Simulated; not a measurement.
An 18-atom cell of Rb3PtH5 (P4/mbm) from a materials database, relaxed with r2SCAN. Space group P4/mbm (No. 127), tetragonal; a = 7.738 Å, c = 5.947 Å in the conventional setting, 19.78 Å³ an atom. Rb is surrounded by 2 H at 2.97 Å; Rb is surrounded by 8 H at 2.83–2.96 Å; H is surrounded by 6 Rb at 2.83–2.97 Å; H is surrounded by 1 Pt at 1.65 Å and 3 Rb at 2.91–2.96 Å; Pt is surrounded by 4 H at 1.65 Å.

```cif
data_structure
_symmetry_space_group_name_H-M 'P4/mbm'
_symmetry_Int_Tables_number 127
_cell_length_a 7.7377
_cell_length_b 7.7377
_cell_length_c 5.9471
_cell_angle_alpha 90.000
_cell_angle_beta 90.000
_cell_angle_gamma 90.000
_cell_volume 356.07
loop_
_atom_site_label
_atom_site_type_symbol
_atom_site_symmetry_multiplicity
_atom_site_Wyckoff_symbol
_atom_site_fract_x
_atom_site_fract_y
_atom_site_fract_z
_atom_site_occupancy
Rb1 Rb 2 a 0.50000 0.50000 0.00000 1
Rb2 Rb 4 h 0.18451 0.68451 0.50000 1
H1 H 2 b 0.50000 0.50000 0.50000 1
H2 H 8 k 0.60760 0.10760 0.80620 1
Pt1 Pt 2 d 0.50000 0.00000 0.00000 1
```

The questions ask for values computed with an electronic-structure code on this geometry. Calculated for a static, non-magnetic cell.

(1) Is there a gap with PBE, and of what kind?

(2) What does PBE+SOC give for the gap (4×4×4 mesh)?

(3) What does r2SCAN give for the gap (4×4×4 mesh)?

(4) Estimate the gap with HSE06 on 2×2×4.

(5) Estimate the gap with PBE0 on 2×2×4.

(6) What are ε∞ and the Born charges with r2SCAN?

Answers

(1) The PBE gap is indirect, 2.67 eV (Z to M–Γ (0.30 of the way from M)), below the direct gap of 3.12 eV at Z.

(2) PBE+SOC gives an indirect gap of 2.65 eV, from Z to k = (0.344, 0.349, 0); the least direct gap is 3.06 eV at k = (0.344, 0.349, 0). The gap differs by -0.02 eV from PBE's.

(3) r2SCAN gives an indirect gap of 3.02 eV, from Z to k = (0.344, 0.349, 0); the least direct gap is 3.51 eV at Z. The gap differs by +0.35 eV from PBE's.

(4) With HSE06 the valence top lies at Z and the conduction bottom at k = (0.344, 0.349, 0), 3.68 eV higher; the smallest vertical gap, at Z, is 4.20 eV. The gap differs by +1.01 eV from PBE's.

(5) With PBE0 the valence top lies at Z and the conduction bottom at k = (0.344, 0.349, 0), 4.40 eV higher; the smallest vertical gap, at Z, is 4.93 eV. The gap differs by +1.73 eV from PBE's.

(6) The clamped-ion dielectric constant comes out as 2.96 along x and y, 3.11 along z. Born charges, averaged over directions: Rb +1.10 to +1.15, H -1.02 to -0.39, Pt -0.76 e. The program notes that the ground state's band table doesn't vouch for all the bands that the response reads.

Only the levels marked +SOC include spin-orbit coupling.

Where an edge lies off the special points, it is a point of the mesh or the k point where a search put PBE's edge or least direct gap, reused for the other functionals, whose own edges may lie a little apart; PBE's own value is read along its path and can be a few hundredths of an eV high.

Coordinates of k points refer to the reciprocal vectors of the primitive cell of the runs.

The meshes of the hybrids are coarse, so their gaps aren't converged to the digits shown.

Run times: 8 timed runs behind this (inputs of 18 atoms) needed 22 s to 2.4 min of wall time each (median 53 s), on one NVIDIA H100 GPU, with 4 threads of AMD EPYC 7R13 (Zen 3). Of these: r2SCAN single point, 42 s; PBE band structure, 43 s; PBE0 single point, 52 s; r2SCAN relaxation, 54 s; PBE relaxation, 73 s; HSE06 single point, 2.4 min. The times give a sense of scale, and aren't a controlled comparison. The hosts were shared, and the program was a development build.
